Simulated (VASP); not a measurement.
# Si2N2O (Cmc2_1) in VASP: Born charges and dielectric tensor with LDA

Aim: the Born charges and dielectric tensor of Si2N2O with LDA.

Everything below comes from runs of VASP 6.6.1. Logs are shortened: lines on timing, memory, paths and dates and some standing lists are left out, and cuts for length are marked.

**1. The crystal as given**

Symmetry: Cmc2_1, No. 36, orthorhombic system. The conventional cell has a = 8.867 Å, b = 5.487 Å, c = 4.835 Å, α = 90.00°, β = 90.00°, γ = 90.00°. Around Si (site symmetry 1) lie 1 O at 1.62 Å and 3 N at 1.71 to 1.72 Å. Around N (site symmetry 1) lie 3 Si at 1.71 to 1.72 Å. O (site symmetry m) has 2 Si at 1.62 Å as nearest neighbours.

The cell comes from a database or a generator and needn't be the stable form of this composition.

**2. Born charges and dielectric tensor, LDA**

Input file INCAR:

```
ALGO = Fast
EDIFF = 1E-8
ENCUT = 600
GGA = CA
IBRION = 8
ISIF = 2
ISMEAR = 0
LASPH = T
LCHARG = F
LEPSILON = T
LREAL = F
LWAVE = F
NELM = 100
NSW = 1
PREC = Accurate
SIGMA = 0.02
```

Input file KPOINTS:

```
k-points
0
Gamma
  4 4 4
```

Input file POSCAR:

```
Si2N2O
1.0
    4.4334200000     -2.7435300000      0.0000000000
    4.4334200000      2.7435300000      0.0000000000
    0.0000000000      0.0000000000      4.8352400000
Si N O
4 4 2
Direct
    0.0264300000      0.3274900000      0.2709600000
    0.9735700000      0.6725100000      0.7709600000
    0.3274900000      0.0264300000      0.7709600000
    0.6725100000      0.9735700000      0.2709600000
    0.0950700000      0.3427100000      0.6158200000
    0.9049300000      0.6572900000      0.1158200000
    0.3427100000      0.0950700000      0.1158200000
    0.6572900000      0.9049300000      0.6158200000
    0.7908800000      0.2091200000      0.2191700000
    0.2091200000      0.7908800000      0.7191700000
```

Potentials or basis: VASP PAW LDA potentials, release 64 (Si, N, O).

Run with:

```sh
cat potpaw_LDA.64/Si/POTCAR potpaw_LDA.64/N/POTCAR potpaw_LDA.64/O/POTCAR > POTCAR
mpirun -np 1 vasp_std > vasp.out
```

OUTCAR:

```text
EDIFF = 1E-8
   ENCUT = 600
   GGA = CA
   IBRION = 8
   ISIF = 2
   ISMEAR = 0
   LASPH = T
   LEPSILON = T
   LREAL = F
   NELM = 100
   NSW = 1
   PREC = Accurate

 ion  position               nearest neighbor table
   1  0.026  0.327  0.271-   9 1.62   5 1.71   6 1.72   7 1.72   3 2.93   3 2.93   2 2.95   2 2.95
                             4 3.03   4 3.03   4 3.14
   2  0.974  0.673  0.771-  10 1.62   6 1.71   5 1.72   8 1.72   4 2.93   4 2.93   1 2.95   1 2.95
                             3 3.03   3 3.03   3 3.14
   3  0.327  0.026  0.771-  10 1.62   7 1.71   8 1.72   5 1.72   1 2.93   1 2.93   4 2.95   4 2.95
                             2 3.03   2 3.03   2 3.14
   4  0.673  0.974  0.271-   9 1.62   8 1.71   7 1.72   6 1.72   2 2.93   2 2.93   3 2.95   3 2.95
                             1 3.03   1 3.03   1 3.14
   5  0.095  0.343  0.616-   1 1.71   2 1.72   3 1.72
   6  0.905  0.657  0.116-   2 1.71   1 1.72   4 1.72
   7  0.343  0.095  0.116-   3 1.71   4 1.72   1 1.72
   8  0.657  0.905  0.616-   4 1.71   3 1.72   2 1.72
   9  0.791  0.209  0.219-   1 1.62   4 1.62
  10  0.209  0.791  0.719-   2 1.62   3 1.62

  LATTYP: Found a base centered orthorhombic cell.
 ALAT       =     5.4870600000
[... 1083 lines left out ...]
  3X    -1.069529    0.402772   -0.476759    8.496831   -1.574499    0.217139  -40.252864   -0.472366   -1.955694    1.706900   -1.483331   -0.707880    2.522141    2.889187   -1.447685   -1.318016    0.554919    1.038294    4.016921   -0.258634    3.376248    5.174911   -4.621653   -3.722428   -0.234038    0.171740    0.420370   20.956743    4.391865    3.258395
  3Y    -0.412347    1.731337   -2.222498    1.565955    7.393981    0.301796   -0.468191  -35.528243   -1.183606   -1.478544   -1.172478    2.080316    2.455852   12.314845   -4.623117   -0.412565   -1.878162    0.460592   -0.162033    4.565202    1.174808   -6.193380   10.344627    3.796722    1.550586    0.003174   -0.239720    3.554668    2.225717    0.454707
  3Z    -0.468250    2.225398    6.529696   -0.209485    0.303001   -3.048367   -1.965909   -1.188393  -37.494104    0.697674   -2.087802    6.252042   -1.166017   -5.852723    5.046330   -0.479938   -0.001578    0.463668    3.345738    1.199788   15.240949   -3.622211    5.221529    5.125219   -0.297128   -0.162640   -1.240252    4.165526    0.343421    3.124820
  4X     8.496831   -1.574499   -0.217139   -1.069529    0.402772    0.476759    1.706900   -1.483331    0.707880  -40.252864   -0.472366    1.955694   -1.318016    0.554919   -1.038294    2.522141    2.889187    1.447685    5.174911   -4.621653    3.722428    4.016921   -0.258634   -3.376248   20.956743    4.391865   -3.258395   -0.234038    0.171740   -0.420370
  4Y     1.565955    7.393981   -0.301796   -0.412347    1.731337    2.222498   -1.478544   -1.172478   -2.080316   -0.468191  -35.528243    1.183606   -0.412565   -1.878162   -0.460592    2.455852   12.314845    4.623117   -6.193380   10.344627   -3.796722   -0.162033    4.565202   -1.174808    3.554668    2.225717   -0.454707    1.550586    0.003174    0.239720
  4Z     0.209485   -0.303001   -3.048367    0.468250   -2.225398    6.529696   -0.697674    2.087802    6.252042    1.965909    1.188393  -37.494104    0.479938    0.001578    0.463668    1.166017    5.852723    5.046330    3.622211   -5.221529    5.125219   -3.345738   -1.199788   15.240949   -4.165526   -0.343421    3.124820    0.297128    0.162640   -1.240252
  5X     4.008490    0.165709    3.330905    5.166348    6.199035    3.637677    2.531844    2.455522   -1.150967   -1.307482   -0.412819    0.464794  -16.282199  -11.914704   -7.917176   -0.113325    0.720988   -0.521931   -0.564923    0.051625    0.655077   -0.117243   -0.098348    0.010409    1.768678   -0.137092    1.431085    4.909811    2.970084    0.060128
  5Y     0.250045    4.577931   -1.189483    4.614033   10.360328    5.214028    2.899587   12.315892   -5.863661    0.563863   -1.874479    0.014123  -11.914154  -34.672306    2.735347    0.717591    0.788563   -0.877942   -0.050411    1.124754    0.926760    0.098539    6.462471   -0.353818   -0.484835   -0.456004   -0.315986    3.305741    1.372849   -0.289369
  5Z     3.354834   -1.175711   15.210301    3.702217    3.796067    5.157545   -1.428004   -4.622796    5.078762   -1.017931   -0.461774    0.430439   -7.906139    2.737393  -35.382299    0.533110    0.881591    3.776859    0.642806   -0.925744    5.059936   -0.023517   -0.350563   -0.144276    1.562773    0.041198    1.307800    0.579851    0.080338   -0.495068
  6X     5.166348    6.199035   -3.637677    4.008490    0.165709   -3.330905   -1.307482   -0.412819   -0.464794    2.531844    2.455522    1.150967   -0.113325    0.720988    0.521931  -16.282199  -11.914704    7.917176   -0.117243   -0.098348   -0.010409   -0.564923    0.051625   -0.655077    4.909811    2.970084   -0.060128    1.768678   -0.137092   -1.431085
  6Y     4.614033   10.360328   -5.214028    0.250045    4.577931    1.189483    0.563863   -1.874479   -0.014123    2.899587   12.315892    5.863661    0.717591    0.788563    0.877942  -11.914154  -34.672306   -2.735347    0.098539    6.462471    0.353818   -0.050411    1.124754   -0.926760    3.305741    1.372849    0.289369   -0.484835   -0.456004    0.315986
  6Z    -3.702217   -3.796067    5.157545   -3.354834    1.175711   15.210301    1.017931    0.461774    0.430439    1.428004    4.622796    5.078762   -0.533110   -0.881591    3.776859    7.906139   -2.737393  -35.382299    0.023517    0.350563   -0.144276   -0.642806    0.925744    5.059936   -0.579851   -0.080338   -0.495068   -1.562773   -0.041198    1.307800
  7X     2.531844   -2.455522   -1.150967   -1.307482    0.412819    0.464794    4.008490   -0.165709    3.330905    5.166348   -6.199035    3.637677   -0.564923   -0.051625    0.655077   -0.117243    0.098348    0.010409  -16.282199   11.914704   -7.917176   -0.113325   -0.720988   -0.521931    4.909811   -2.970084    0.060128    1.768678    0.137092    1.431085
  7Y    -2.899587   12.315892    5.863661   -0.563863   -1.874479   -0.014123   -0.250045    4.577931    1.189483   -4.614033   10.360328   -5.214028    0.050411    1.124754   -0.926760   -0.098539    6.462471    0.353818   11.914154  -34.672306   -2.735347   -0.717591    0.788563    0.877942   -3.305741    1.372849    0.289369    0.484835   -0.456004    0.315986
  7Z    -1.428004    4.622796    5.078762   -1.017931    0.461774    0.430439    3.354834    1.175711   15.210301    3.702217   -3.796067    5.157545    0.642806    0.925744    5.059936   -0.023517    0.350563   -0.144276   -7.906139   -2.737393  -35.382299    0.533110   -0.881591    3.776859    0.579851   -0.080338   -0.495068    1.562773   -0.041198    1.307800
  8X    -1.307482    0.412819   -0.464794    2.531844   -2.455522    1.150967    5.166348   -6.199035   -3.637677    4.008490   -0.165709   -3.330905   -0.117243    0.098348   -0.010409   -0.564923   -0.051625   -0.655077   -0.113325   -0.720988    0.521931  -16.282199   11.914704    7.917176    1.768678    0.137092   -1.431085    4.909811   -2.970084   -0.060128
  8Y    -0.563863   -1.874479    0.014123   -2.899587   12.315892   -5.863661   -4.614033   10.360328    5.214028   -0.250045    4.577931   -1.189483   -0.098539    6.462471   -0.353818    0.050411    1.124754    0.926760   -0.717591    0.788563   -0.877942   11.914154  -34.672306    2.735347    0.484835   -0.456004   -0.315986   -3.305741    1.372849   -0.289369
  8Z     1.017931   -0.461774    0.430439    1.428004   -4.622796    5.078762   -3.702217    3.796067    5.157545   -3.354834   -1.175711   15.210301    0.023517   -0.350563   -0.144276   -0.642806   -0.925744    5.059936   -0.533110    0.881591    3.776859    7.906139    2.737393  -35.382299   -1.562773    0.041198    1.307800   -0.579851    0.080338   -0.495068
  9X    20.953764   -3.550913    4.166207   -0.239885   -1.555795    0.298995   -0.239885    1.555795   -0.298995   20.953764    3.550913   -4.166207    1.765406   -0.483565    1.561053    4.907452    3.306550   -0.579648    4.907452   -3.306550    0.579648    1.765406    0.483565   -1.561053  -55.237726    0.000000    0.000000    0.464253    0.000000    0.000000
  9Y    -4.361388    2.208807   -0.361464   -0.138091   -0.012440   -0.148630    0.138091   -0.012440   -0.148630    4.361388    2.208807   -0.361464   -0.130455   -0.439148    0.042332    2.976726    1.389374   -0.082517   -2.976726    1.389374   -0.082517    0.130455   -0.439148    0.042332    0.000000   -6.502239    1.270162    0.000000    0.209051   -0.169603
  9Z     3.233537   -0.439503    3.134327   -0.446478   -0.225637   -1.252345    0.446478   -0.225637   -1.252345   -3.233537   -0.439503    3.134327    1.423061   -0.326385    1.305409   -0.066207    0.279356   -0.494120    0.066207    0.279356   -0.494120   -1.423061   -0.326385    1.305409    0.000000    1.261531   -5.917522    0.000000    0.162806    0.530979
 10X    -0.239885   -1.555795   -0.298995   20.953764   -3.550913   -4.166207   20.953764    3.550913    4.166207   -0.239885    1.555795    0.298995    4.907452    3.306550    0.579648    1.765406   -0.483565   -1.561053    1.765406    0.483565    1.561053    4.907452   -3.306550   -0.579648    0.464253    0.000000    0.000000  -55.237726    0.000000    0.000000
 10Y    -0.138091   -0.012440    0.148630   -4.361388    2.208807    0.361464    4.361388    2.208807    0.361464    0.138091   -0.012440    0.148630    2.976726    1.389374    0.082517   -0.130455   -0.439148   -0.042332    0.130455   -0.439148   -0.042332   -2.976726    1.389374    0.082517    0.000000    0.209051    0.169603    0.000000   -6.502239   -1.270162
 10Z     0.446478    0.225637   -1.252345   -3.233537    0.439503    3.134327    3.233537    0.439503    3.134327   -0.446478    0.225637   -1.252345    0.066207   -0.279356   -0.494120   -1.423061    0.326385    1.305409    1.423061    0.326385    1.305409   -0.066207   -0.279356   -0.494120    0.000000   -0.162806    0.530979    0.000000   -1.261531   -5.917522

 Eigenvectors and eigenvalues of the dynamical matrix
   1 f  =   32.412492 THz   203.653694 2PiTHz 1081.164360 cm-1   134.047236 meV
   2 f  =   32.371872 THz   203.398469 2PiTHz 1079.809409 cm-1   133.879244 meV
   3 f  =   29.642309 THz   186.248120 2PiTHz  988.760997 cm-1   122.590684 meV
   4 f  =   29.631189 THz   186.178251 2PiTHz  988.390071 cm-1   122.544695 meV
   5 f  =   29.497141 THz   185.336000 2PiTHz  983.918699 cm-1   121.990316 meV
   6 f  =   28.521030 THz   179.202917 2PiTHz  951.359156 cm-1   117.953449 meV
[... 19 lines left out ...]
  26 f  =    6.239464 THz    39.203710 2PiTHz  208.126126 cm-1    25.804339 meV
  27 f  =    5.283650 THz    33.198152 2PiTHz  176.243592 cm-1    21.851411 meV
  28 f/i=    0.001376 THz     0.008647 2PiTHz    0.045904 cm-1     0.005691 meV
  29 f/i=    0.004174 THz     0.026227 2PiTHz    0.139232 cm-1     0.017263 meV
  30 f/i=    0.005105 THz     0.032077 2PiTHz    0.170292 cm-1     0.021114 meV

 MACROSCOPIC STATIC DIELECTRIC TENSOR IONIC CONTRIBUTION
 ------------------------------------------------------
           2.371709     0.000000    -0.000000
           0.000000     2.905631    -0.000000
           0.000000    -0.000000     3.163482
 ------------------------------------------------------

 ELASTIC MODULI CONTR FROM IONIC RELAXATION (kBar)
 Direction    XX          YY          ZZ          XY          YZ          ZX
 --------------------------------------------------------------------------------
 XX       -2417.8301   -188.4623    -23.7346      0.0000     -0.0000     -0.0000
 YY        -188.4623  -2211.1151   -564.4735     -0.0000      0.0000     -0.0000
 ZZ         -23.7346   -564.4735  -2007.4009      0.0000     -0.0000      0.0000
 XY           0.0000     -0.0000      0.0000   -628.3979      0.0000      0.0000
 YZ          -0.0000      0.0000     -0.0000      0.0000   -395.5517     -0.0000
 ZX          -0.0000     -0.0000      0.0000      0.0000     -0.0000   -382.3133
 --------------------------------------------------------------------------------

 PIEZOELECTRIC TENSOR IONIC CONTR  for field in x, y, z        (C/m^2)
          XX          YY          ZZ          XY          YZ          ZX
  --------------------------------------------------------------------------------
  x     0.00000     0.00000     0.00000     0.00000     0.00000    -0.36729
  y    -0.00000     0.00000     0.00000     0.00000    -0.59579    -0.00000
  z    -0.36944    -0.55565     0.80610     0.00000     0.00000     0.00000
```

Run time: 30 min. Hardware: 1 thread of AMD EPYC 9R45 (Zen 5), shared host; peak memory 0.55 GiB.

Results:

```yaml
Band_gap_on_the_k_mesh: 4.99 eV, direct
Electronic_dielectric_tensor_diagonal: 3.15, 3.40, 3.54
Born_charges_mean_of_the_diagonal: Si +3.31; N -2.33; O -1.98 e
Highest_phonon_frequency_at_Γ_LO-TO_splitting_left_out: 1081 cm⁻¹
```

Phonon frequencies in cm⁻¹ (negative: imaginary):
| q point | frequencies |
| --- | --- |
| (0.000, 0.000, 0.000) | 0 0 0 176 208 241 268 311 357 394 420 421 442 476 502 617 646 673 721 727 895 903 917 930 951 984 988 989 1080 1081 |

Electronic dielectric tensor:
```
3.15 0.00 0.00
0.00 3.40 0.00
0.00 0.00 3.54
```

Born effective charge tensors (e):
atom 1, Si
```
 3.28  0.02  0.03
 0.37  3.27 -0.02
-0.11  0.00  3.40
```
atom 2, Si
```
 3.28  0.02 -0.03
 0.37  3.27  0.02
 0.11  0.00  3.40
```
atom 3, Si
```
 3.28 -0.02  0.03
-0.37  3.27  0.02
-0.11  0.00  3.40
```
atom 4, Si
```
 3.28 -0.02 -0.03
-0.37  3.27 -0.02
 0.11  0.00  3.40
```
atom 5, N
```
-1.56 -0.49 -0.30
-0.52 -2.66  0.09
-0.23  0.13 -2.76
```
atom 6, N
```
-1.56 -0.49  0.30
-0.52 -2.66 -0.09
 0.23 -0.13 -2.76
```
atom 7, N
```
-1.56  0.49 -0.30
 0.52 -2.66 -0.09
-0.23 -0.13 -2.76
```
atom 8, N
```
-1.56  0.49  0.30
 0.52 -2.66  0.09
 0.23  0.13 -2.76
```
atom 9, O
```
-3.43  0.00  0.00
 0.00 -1.22  0.03
 0.00 -0.02 -1.28
```
atom 10, O
```
-3.43  0.00  0.00
 0.00 -1.22 -0.03
 0.00  0.02 -1.28
```

LDA gaps usually lie below the measured ones, often by a third to a half.
